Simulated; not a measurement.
A plane-wave DFT run (scalar-relativistic PAW potentials unless the input names others): input and command.

```yaml
crystal:
  lattice:
    - [0.0, 2.3885, 2.3885]
    - [2.3885, 0.0, 2.3885]
    - [2.3885, 2.3885, 0.0]
  atoms:
    - { symbol: B, position: [0.0, 0.0, 0.0] }
    - { symbol: As, position: [0.6557986184, 0.8442013816, 0.6557986184] }
basis:
  ecutwfc: "51.4 Ry"
kpoints:
  mp_grid: { grid: [5, 5, 5] }
hamiltonian:
  xc: lda
scf:
  occupations: { method: gaussian, width: 0.05 }
output:
  forces: true
  eigenvalues: true
  stress: true
```

```bash
dft run input.yaml --threads 1 --pin off --max-ram 2560MiB --backend cpu --events-out ev --progress --plain --runs-dir out
```

Abridged log:
```
Basis set: ecut = 699.33262652 eV, 1139 PW (Γ)
Bands: 13, of which v1, the nominal top of the filled ones, is band 9 counted from 1 (8 counted from 0)
Symmetry: 4 space group operations
k-points: 27 of 125 (time reversal used)
SCF iter   1: F=—  HF=-4922.060217 eV  |F-HF|=—  |Δ(HF+E_count)|=         —  Δρ=5.96e-3  dr2=8.61e-3  ethr=1.77e-3  ⟨swp⟩=5.7  Hψ=2126  notcnv=0
SCF iter   2: F=—  HF=-4922.057211 eV  |F-HF|=—  |Δ(HF+E_count)|=   3.01e-3  Δρ=2.32e-3  dr2=8.77e-4  ethr=4.79e-5  ⟨swp⟩=2.6  Hψ=817  notcnv=0  defer=2
SCF iter   3: F=—  HF=-4922.056953 eV  |F-HF|=—  |Δ(HF+E_count)|=   2.59e-4  Δρ=1.11e-3  dr2=1.93e-4  ethr=4.87e-6  ⟨swp⟩=2.8  Hψ=586  notcnv=0  defer=2
SCF iter   4: F=—  HF=-4922.056914 eV  |F-HF|=—  |Δ(HF+E_count)|=   3.85e-5  Δρ=2.80e-4  dr2=9.64e-6  ethr=1.07e-6  ⟨swp⟩=2.1  Hψ=434  notcnv=0  defer=2
SCF iter   5: F=—  HF=-4922.056915 eV  |F-HF|=—  |Δ(HF+E_count)|=   8.96e-7  Δρ=1.82e-5  dr2=4.81e-8  ethr=5.35e-8  ⟨swp⟩=1.2  Hψ=371  notcnv=0  defer=2
SCF iter   6: F=-4922.056915 eV  HF=-4922.056915 eV  |F-HF|=1.04e-9  |Δ(HF+E_count)|=   3.07e-9  Δρ=5.69e-6  dr2=2.99e-9  ethr=2.67e-10  ⟨swp⟩=3.1  Hψ=1430  notcnv=0
SCF 1 converged in 6 iterations: F = -4922.056915 eV  dr2 = 2.99e-9
SCF converged after 6 iterations
Free energy (F): -4922.056915 eV
Harris-Foulkes:  -4922.056915 eV  (|F-HF|=1.04e-9)
Internal energy: -4922.055698 eV  (E = F + TS)
E sigma→0 (E₀):  -4922.056306 eV
Entropy (-TS):   -0.001218 eV (-0.609 meV/atom)
Fermi energy:    11.370381 eV
--- Forces (eV/Å), atoms counted from 1 ---
  atom   1  B      0.00000000    -5.21925290     0.00000000
  atom   2  As     0.00000000     5.21924314     0.00000000
--- Stress (GPa, compression-positive) ---
       13.894924       0.000000     -20.577047
        0.000000      -3.340483       0.000000
      -20.577047       0.000000      13.894924
  P = ⅓ Tr σ = 8.1498 GPa (81.498 kbar)
```

Apart from outputs and empty bands, the input differs from a reference run on usual settings in basis.ecutwfc: 420 → "51.4 Ry"; kpoints.mp_grid.grid: [10, 10, 10] → [5, 5, 5]. The reference, at the same geometry (not necessarily relaxed), gave pressure 7.94 GPa, largest force 5.384 eV/Å, no gap on the mesh. This run converged in 6 SCF iterations (reference: 6) with an energy at zero smearing 27.46 meV/atom above the reference's, pressure 8.15 GPa, largest force 5.219 eV/Å, no gap on the mesh. Its k mesh is looser than usual, and the result moved.

It took 1.7 s on 1 thread of Arm Neoverse V2 (shared host), peak memory 0.29 GiB.